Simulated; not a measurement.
How settings move the G0W0 gap of CsH (Fm-3m)

CsH (Fm-3m) from a database of computed structures, relaxed with r2SCAN; one-shot G0W0 without spin-orbit coupling. No spin polarisation and no zero-point or thermal motion.

```cif
data_structure
_symmetry_space_group_name_H-M 'P 1'
_symmetry_Int_Tables_number 1
_cell_length_a 4.5102
_cell_length_b 4.5102
_cell_length_c 4.5102
_cell_angle_alpha 60.000
_cell_angle_beta 60.000
_cell_angle_gamma 60.000
_cell_volume 64.87
loop_
_atom_site_label
_atom_site_type_symbol
_atom_site_fract_x
_atom_site_fract_y
_atom_site_fract_z
_atom_site_occupancy
Cs1 Cs 0.00000 0.00000 0.00000 1
H1 H 0.50000 0.50000 0.50000 1
```

Gaps are read over the mesh points alone. G0W0 here is at a finite number of bands, screening cutoff and k mesh, not at the basis limit.
```
 start       potentials      frequency model   mesh  empty bands  screening cutoff (eV)  Kohn-Sham gap (eV)  G0W0 gap (eV)
r2SCAN              PAW  contour deformation  6×6×6          193                    120                2.68           4.48
r2SCAN              PAW  contour deformation  6×6×6          480                    220                2.68           4.54
r2SCAN              PAW  contour deformation  6×6×6          883                    300                2.68           4.56
 HSE06              PAW  contour deformation  6×6×6          480                    220                3.26           4.86
   PBE              PAW  contour deformation  6×6×6          480                    220                2.33           4.26
  PBE0              PAW  contour deformation  6×6×6          480                    220                3.97           5.12
r2SCAN              PAW     Godby-Needs pole  6×6×6          480                    220                2.68           4.62
r2SCAN              PAW  contour deformation  8×8×8          105                     80                2.68           4.40
r2SCAN  norm-conserving  contour deformation  6×6×6          480                    220                2.68           4.54
```

The quasiparticle gap on this mesh is 4.56 eV (direct at L), against 2.68 eV from r2SCAN: +1.88 eV. Renormalisation factors Z lie between 0.75 and 0.84.

Raising bands and cutoff together moves the gap by +0.06 eV (120 to 220 eV), then +0.02 eV (220 to 300 eV); the last step is small, which bounds nothing strictly. Starting from HSE06 (3.26 eV against r2SCAN's 2.68 eV) gives 4.86 eV, +0.32 eV from G0W0@r2SCAN at the same screening cutoff. Starting from PBE (2.33 eV against r2SCAN's 2.68 eV) gives 4.26 eV, -0.28 eV from G0W0@r2SCAN at the same screening cutoff. Starting from PBE0 (3.97 eV against r2SCAN's 2.68 eV) gives 5.12 eV, +0.58 eV from G0W0@r2SCAN at the same screening cutoff. The Godby-Needs plasmon pole differs from contour deformation by +0.08 eV. Norm-conserving potentials (wave cutoff 1180 eV against 500 eV) shift the quasiparticle gap by 0.00 eV and the r2SCAN gap by 0.00 eV. r2SCAN runs take a wave cutoff of 500 eV.

Time and hardware: 9 timed runs behind this (inputs of 2 atoms) took 18 s to 1.8 min of wall time each (median 75 s), on one NVIDIA H100 GPU, with 2 threads of AMD EPYC 7R13 (Zen 3). The hosts were shared with other jobs. The program was a development build.
